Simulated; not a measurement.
# FeH2O2 (P-3m1): reference runs, part 2 of 2

The steps go on from the part before.

### 4 Single point, PBE, collinear spin, ferromagnetic start, 7.68 Å³/atom (volume scaled by 0.94)

input.yaml

```yaml
crystal:
  lattice:
    - [3.1771340838, 0.0, 0.0]
    - [-1.5885670419, 2.7514788278, 0.0]
    - [0.0, 0.0, 4.3940354886]
  atoms:
    - { symbol: Fe, position: [0.0, 0.0, 0.0], spin: 3.0 }
    - { symbol: O, position: [0.6666666667, 0.3333333333, 0.22768344] }
    - { symbol: O, position: [0.3333333333, 0.6666666667, 0.77231656] }
    - { symbol: H, position: [0.6666666667, 0.3333333333, 0.44314315] }
    - { symbol: H, position: [0.3333333333, 0.6666666667, 0.55685685] }
hamiltonian:
  xc: pbe
  pseudopotentials: { kind: paw }
magnetization:
  spin_polarized: true
kpoints:
  mp_grid: { grid: [9, 9, 6] }
scf:
  occupations: { method: fermi_dirac, width: 0.05 }
output:
  forces: true
  stress: true
  eigenvalues: true
  write_density: true
  write_potential: true
  elf: true
  volumetric_format: npy
```

Command:

```console
$ dft run input.yaml --threads 2 --pin off --max-ram 5120MiB --backend cpu --events-out ev --progress --plain --runs-dir out
```

Run time: 4.8 s. Hardware: 2 threads of AMD EPYC 7B13 (Zen 3), shared host; peak memory 0.45 GiB.

Results (log left out):

| Item | Value |
| --- | --- |
| Free energy | -5646.4516 eV |
| Pressure | 14.0 GPa |
| Largest force | 1.296 eV/Å |
| Band gap on the k mesh | 0.29 eV, indirect (least direct gap 0.39 eV) |
| Net moment | 4.00 μB per cell |
| Absolute moment | 4.02 μB per cell |
| Site moments | Fe +3.39; O +0.06; H +0.00 μB |

Caveat: odd divisions of the mesh miss points on the zone boundary, where band edges often lie, so the gap on the mesh can be too wide; the pressure holds a Pulay correction of +0.9 GPa for the finite cutoff; a cell with one magnetic atom can't hold antiferromagnetic order, which such compounds often take; forces of over 1 eV/Å show positions far from the minimum, so gaps and moduli don't describe the material at rest.

### 5 Single point, PBE, collinear spin, ferromagnetic start, 7.85 Å³/atom (volume scaled by 0.96)

input.yaml: that of step 4 with these lines changed.

```diff
@@ -2,5 +2,5 @@
   lattice:
-    - [3.1771340838, 0.0, 0.0]
-    - [-1.5885670419, 2.7514788278, 0.0]
-    - [0.0, 0.0, 4.3940354886]
+    - [3.1995090047, 0.0, 0.0]
+    - [-1.5997545023, 2.7708560777, 0.0]
+    - [0.0, 0.0, 4.42498042]
   atoms:
```

Command:

```console
$ dft run input.yaml --threads 2 --pin off --max-ram 5120MiB --backend cpu --events-out ev --progress --plain --runs-dir out
```

Wall time 5.3 s (2 threads of AMD EPYC 7B13 (Zen 3), shared host); peak memory 0.45 GiB.

Results (log left out):

* Free energy: -5646.5135 eV
* Pressure: 10.3 GPa
* Largest force: 0.943 eV/Å
* Band gap on the k mesh: 0.30 eV, indirect (least direct gap 0.39 eV)
* Net moment: 4.00 μB per cell
* Absolute moment: 4.02 μB per cell
* Site moments: Fe +3.40; O +0.06; H +0.00 μB

Caveat: odd divisions of the mesh miss points on the zone boundary, where band edges often lie, so the gap on the mesh can be too wide; the pressure holds a Pulay correction of +0.8 GPa for the finite cutoff; a cell with one magnetic atom can't hold antiferromagnetic order, which such compounds often take.

### 6 Single point, PBE, collinear spin, ferromagnetic start, 8.01 Å³/atom (volume scaled by 0.98)

input.yaml: that of step 5 with these lines changed.

```diff
@@ -2,5 +2,5 @@
   lattice:
-    - [3.1995090047, 0.0, 0.0]
-    - [-1.5997545023, 2.7708560777, 0.0]
-    - [0.0, 0.0, 4.42498042]
+    - [3.2215752813, 0.0, 0.0]
+    - [-1.6107876407, 2.7899660338, 0.0]
+    - [0.0, 0.0, 4.4554984907]
   atoms:
```

Potentials or basis: built-in PAW.

Command:

```console
$ dft run input.yaml --threads 2 --pin off --max-ram 5120MiB --backend cpu --events-out ev --progress --plain --runs-dir out
```

Wall time 4.9 s (2 threads of AMD EPYC 7B13 (Zen 3), shared host); peak memory 0.45 GiB.

It converged, with:

| Quantity | Value |
| --- | --- |
| Free energy | -5646.5574 eV |
| Pressure | 6.9 GPa |
| Largest force | 0.608 eV/Å |
| Band gap on the k mesh | 0.32 eV, indirect (least direct gap 0.38 eV) |
| Net moment | 4.00 μB per cell |
| Absolute moment | 4.02 μB per cell |
| Site moments | Fe +3.41; O +0.06; H +0.00 μB |

Caveat: odd divisions of the mesh miss points on the zone boundary, where band edges often lie, so the gap on the mesh can be too wide; the pressure holds a Pulay correction of +0.8 GPa for the finite cutoff; a cell with one magnetic atom can't hold antiferromagnetic order, which such compounds often take.

### 7 Single point, PBE, collinear spin, ferromagnetic start, 8.17 Å³/atom

input.yaml: that of step 6 with these lines changed.

```diff
@@ -2,5 +2,5 @@
   lattice:
-    - [3.2215752813, 0.0, 0.0]
-    - [-1.6107876407, 2.7899660338, 0.0]
-    - [0.0, 0.0, 4.4554984907]
+    - [3.2433433422, 0.0, 0.0]
+    - [-1.6216716711, 2.8088177275, 0.0]
+    - [0.0, 0.0, 4.4856041235]
   atoms:
```

Command:

```console
$ dft run input.yaml --threads 2 --pin off --max-ram 5120MiB --backend cpu --events-out ev --progress --plain --runs-dir out
```

Wall time 5 s (2 threads of AMD EPYC 7B13 (Zen 3), shared host); peak memory 0.45 GiB.

Results (log left out):

```
Free energy            : -5646.5850 eV
Pressure               : 3.9 GPa
Largest force          : 0.293 eV/Å
Band gap on the k mesh : 0.33 eV, indirect (least direct gap 0.38 eV)
Net moment             : 4.00 μB per cell
Absolute moment        : 4.02 μB per cell
Site moments           : Fe +3.42; O +0.06; H +0.00 μB
```

Caveat: odd divisions of the mesh miss points on the zone boundary, where band edges often lie, so the gap on the mesh can be too wide; the pressure holds a Pulay correction of +0.8 GPa for the finite cutoff; a cell with one magnetic atom can't hold antiferromagnetic order, which such compounds often take.

### 8 Single point, PBE, collinear spin, ferromagnetic start, 8.34 Å³/atom (volume scaled by 1.02)

input.yaml: that of step 7 with these lines changed.

```diff
@@ -2,5 +2,5 @@
   lattice:
-    - [3.2433433422, 0.0, 0.0]
-    - [-1.6216716711, 2.8088177275, 0.0]
-    - [0.0, 0.0, 4.4856041235]
+    - [3.2648230632, 0.0, 0.0]
+    - [-1.6324115316, 2.8274197115, 0.0]
+    - [0.0, 0.0, 4.5153109768]
   atoms:
@@ -24,5 +24 @@
   eigenvalues: true
-  write_density: true
-  write_potential: true
-  elf: true
-  volumetric_format: npy
```

Command:

```console
$ dft run input.yaml --threads 2 --pin off --max-ram 5120MiB --backend cpu --events-out ev --progress --plain --runs-dir out
```

It took 4.6 s on 2 threads of AMD EPYC 7B13 (Zen 3), shared host; peak memory 0.45 GiB.

Results (log left out):

* Free energy: -5646.5977 eV
* Pressure: 1.2 GPa
* Largest force: 0.072 eV/Å
* Band gap on the k mesh: 0.33 eV, indirect (least direct gap 0.38 eV)
* Net moment: 4.00 μB per cell
* Absolute moment: 4.02 μB per cell
* Site moments: Fe +3.43; O +0.06; H +0.00 μB

Caveat: odd divisions of the mesh miss points on the zone boundary, where band edges often lie, so the gap on the mesh can be too wide; the pressure holds a Pulay correction of +0.8 GPa for the finite cutoff; a cell with one magnetic atom can't hold antiferromagnetic order, which such compounds often take.

### 9 Single point, PBE, collinear spin, ferromagnetic start, 8.50 Å³/atom (volume scaled by 1.04)

input.yaml: that of step 8 with these lines changed.

```diff
@@ -2,5 +2,5 @@
   lattice:
-    - [3.2648230632, 0.0, 0.0]
-    - [-1.6324115316, 2.8274197115, 0.0]
-    - [0.0, 0.0, 4.5153109768]
+    - [3.286023807, 0.0, 0.0]
+    - [-1.6430119035, 2.8457800942, 0.0]
+    - [0.0, 0.0, 4.5446319995]
   atoms:
```

Potentials or basis: built-in PAW.

Command:

```console
$ dft run input.yaml --threads 2 --pin off --max-ram 5120MiB --backend cpu --events-out ev --progress --plain --runs-dir out
```

Run time: 4.6 s. Hardware: 2 threads of AMD EPYC 7B13 (Zen 3), shared host; peak memory 0.45 GiB.

It converged, with:

| Property | Result |
| --- | --- |
| Free energy | -5646.5972 eV |
| Pressure | -1.3 GPa |
| Largest force | 0.288 eV/Å |
| Band gap on the k mesh | 0.33 eV, indirect (least direct gap 0.38 eV) |
| Net moment | 4.00 μB per cell |
| Absolute moment | 4.02 μB per cell |
| Site moments | Fe +3.44; O +0.06; H +0.00 μB |

Caveat: odd divisions of the mesh miss points on the zone boundary, where band edges often lie, so the gap on the mesh can be too wide; the pressure holds a Pulay correction of +0.8 GPa for the finite cutoff; a cell with one magnetic atom can't hold antiferromagnetic order, which such compounds often take.

### 10 Single point, PBE, collinear spin, ferromagnetic start, 8.66 Å³/atom (volume scaled by 1.06)

input.yaml: that of step 9 with these lines changed.

```diff
@@ -2,5 +2,5 @@
   lattice:
-    - [3.286023807, 0.0, 0.0]
-    - [-1.6430119035, 2.8457800942, 0.0]
-    - [0.0, 0.0, 4.5446319995]
+    - [3.3069544592, 0.0, 0.0]
+    - [-1.6534772296, 2.8639065708, 0.0]
+    - [0.0, 0.0, 4.5735794806]
   atoms:
```

Potentials or basis: built-in PAW.

Command:

```console
$ dft run input.yaml --threads 2 --pin off --max-ram 5120MiB --backend cpu --events-out ev --progress --plain --runs-dir out
```

Output:

```text
Warning: RAYON_NUM_THREADS=2 ignored (pool sized by the plan → 2); use --threads N
Engine: dft, x86_64-unknown-linux-gnu
Pseudopotentials: kind: paw
Pseudopotential: Fe, paw, valence charge 16, recommended cutoff 420 eV (normal), Fe.paw
Pseudopotential: O, paw, valence charge 6, recommended cutoff 420 eV (normal), O.paw
Pseudopotential: H, paw, valence charge 1, recommended cutoff 420 eV (normal), H.paw
Functional definition: PBE
  parameter kappa = 0.804
  parameter beta = 0.06672455060314922
  exchange = pbe_x(kappa = kappa, mu = beta*pi^2/3)
  correlation = pbe_c(beta = beta)
[... 59 lines left out ...]
  E_ewald      = -2363.365634
  E_smearing   = -0.004771  (= −TS)
  E_closure    = 0.000000  (closes the sum)
  Σ components = -5646.584550   (vs F -5646.584550, Δ=0.00e0)
--- Forces (eV/Å), atoms counted from 1 ---
  atom   1  Fe    -0.00000000    -0.00000000     0.00000000
  atom   2  O      0.00000000     0.00000000     0.35071293
  atom   3  O     -0.00000000    -0.00000000    -0.35071293
  atom   4  H     -0.00000000     0.00000000    -0.55527362
  atom   5  H      0.00000000    -0.00000000     0.55527362
  max |Σ_I F_I| component: 1.11e-16 eV/Å
--- Stress (GPa, compression-positive) ---
       -3.248944       0.000000       0.000000
        0.000000      -3.248944       0.000000
        0.000000       0.000000      -4.289701
  P = ⅓ Tr σ = -3.5959 GPa (-35.959 kbar)
--- Band table (eV; the first three rows and the last of 124) ---
  k-point 0 ↑: bands = ["-81.7617", "-48.2135", "-48.2135", "-46.9918", "-13.6164", "-12.3886", "-2.2227", "1.2218", "1.7843", "1.7843", "4.1946", "4.1946", "4.5032", "4.5032", "5.7306", "6.6623", "6.6623", "8.2961", "12.2869", "16.4719", "20.0750", "20.0750"]
  k-point 1 ↑: bands = ["-81.7617", "-48.2135", "-48.2135", "-46.9918", "-13.5452", "-12.4826", "-2.0490", "0.9292", "1.8037", "1.8037", "4.1444", "4.1444", "4.4988", "4.4988", "5.7172", "6.7055", "6.7055", "8.7064", "12.3890", "16.1494", "19.8483", "20.0277"]
  k-point 2 ↑: bands = ["-81.7617", "-48.2135", "-48.2135", "-46.9918", "-13.3461", "-12.7265", "-1.5870", "0.2593", "1.8442", "1.8442", "4.0457", "4.0457", "4.4894", "4.4894", "5.6915", "6.7886", "6.7886", "9.7056", "12.2788", "15.9285", "18.3602", "19.9643"]
  k-point 61 ↓: bands = ["-77.5599", "-43.8671", "-43.8671", "-43.3969", "-12.5255", "-12.5255", "-0.6279", "-0.6279", "2.4120", "3.0157", "3.0274", "3.0274", "7.9681", "8.3940", "8.3940", "9.8970", "9.8970", "14.3283", "14.3283", "14.6280", "16.4262", "17.9306"]
```

Wall time 4.6 s (2 threads of AMD EPYC 7B13 (Zen 3), shared host); peak memory 0.45 GiB.

What came out:

```yaml
Free_energy: -5646.5846 eV
Pressure: -3.6 GPa
Largest_force: 0.555 eV/Å
Band_gap_on_the_k_mesh: 0.33 eV, indirect (least direct gap 0.37 eV)
Net_moment: 4.00 μB per cell
Absolute_moment: 4.02 μB per cell
Site_moments: Fe +3.45; O +0.06; H +0.00 μB
```

Caveat: odd divisions of the mesh miss points on the zone boundary, where band edges often lie, so the gap on the mesh can be too wide; the pressure holds a Pulay correction of +0.7 GPa for the finite cutoff; a cell with one magnetic atom can't hold antiferromagnetic order, which such compounds often take.

### 11 Equation of state, PBE, collinear spin, ferromagnetic start

Potentials or basis: built-in PAW.

No new run: the results of the series are fitted here.

Results:

- Equilibrium volume: 8.41 Å³/atom
- Bulk modulus at fixed shape and positions: 128 GPa
- Pressure derivative of the bulk modulus: 4.2

Energy against volume, from the lowest point:
```
volume (Å³/atom)  energy (meV/atom)
           7.682              29.22
           7.846              16.83
           8.009               8.05
           8.173               2.53
           8.336               0.00
           8.500               0.11
           8.663               2.63
```

Caveat: the cell was scaled at fixed shape and fractional positions, which overstates the stiffness of a crystal with free parameters, most of all of layers and chains.

### 12 The runs side by side

```tsv
task	cell	gap on the mesh (eV)	pressure (GPa)	moment (μB)	largest force (eV/Å)
single point	as given	0.33	3.9	4.00	0.29
single point	atoms moved at random, drawn with an rms of 0.05 Å	0.29	3.1	4.00	0.49
equation of state	as given	-	-	-	-
```

Alike in all rows: level PBE; potentials or basis built-in PAW; spin collinear, ferromagnetic start; k mesh 9 × 9 × 6; cutoff (eV) 420; smearing fermi-dirac 0.05 eV.

Caveats: odd divisions of the mesh miss points on the zone boundary, where band edges often lie, so the gap on the mesh can be too wide (some runs); a cell with one magnetic atom can't hold antiferromagnetic order, which such compounds often take (some runs); the cell was scaled at fixed shape and fractional positions, which overstates the stiffness of a crystal with free parameters, most of all of layers and chains (some runs).

Total energies depend on the potentials used, so only differences within one code and one set of settings carry meaning.
